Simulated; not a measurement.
**Stress against strain in Be2B**

```
CELL_PARAMETERS angstrom
0.00000 2.33500 2.33500
2.33500 0.00000 2.33500
2.33500 2.33500 0.00000
ATOMIC_POSITIONS crystal
Be 0.25000 0.25000 0.25000
Be 0.75000 0.75000 0.75000
B 0.00000 0.00000 0.00000
```

Atom numbers follow the list: Be1, Be2, B3.

The cell comes from COD entry 9009052, which wasn't checked; take it as a given geometry.

These are results of an electronic-structure code, DFT, PBEsol, all-electron LAPW, scalar-relativistic, not measurements.

Sampling and basis: a Γ-centred 12×12×12 k mesh, Fermi–Dirac smearing of 0.03 eV, basis error target 1 meV/atom, no spin polarisation.

The strain is applied along the Cartesian axes of the cell as listed (γ is the engineering shear, twice εxy = εyz = εzx). Fractional coordinates are held (clamped ions).

σ is the change of stress from the unstrained cell, whose pressure is -9.99 GPa (positive in compression); in σ tension is positive, so slopes are stress–strain coefficients at that pressure. In a metal the k mesh adds noise.

Only quantities that a quadratic follows smoothly over the whole series are listed; rougher ones are left out.

```
      γ  σxy (GPa)
-0.0200      -2.88
 0.0000       0.00
 0.0100       1.36
 0.0200       2.56
```

**Question.** Fit the series and read off the stiffness at zero strain.

**Answer.** Least-squares fits y = p0 + p1 x + p2 x² to the rows give σxy (GPa): p1 = 136, p2 = -440. So C44 (clamped ions) = 136 GPa.

**Question.** One run, at γ = -0.0100, is withheld. Predict its row.

**Answer.** The fits give -1.39; the run gave -1.44.

Run times: 5 timed runs behind this (inputs of 3 atoms) took 7.8 to 12 s of wall time each (median 11 s), on one thread of Arm Neoverse V1 or Arm Neoverse V2. Launch command: `dft run input.yaml --threads 1 --pin off --max-ram 4096MiB --backend cpu --events-out ev --progress --plain --runs-dir out`. The hosts were shared with other jobs. The program was a development build.
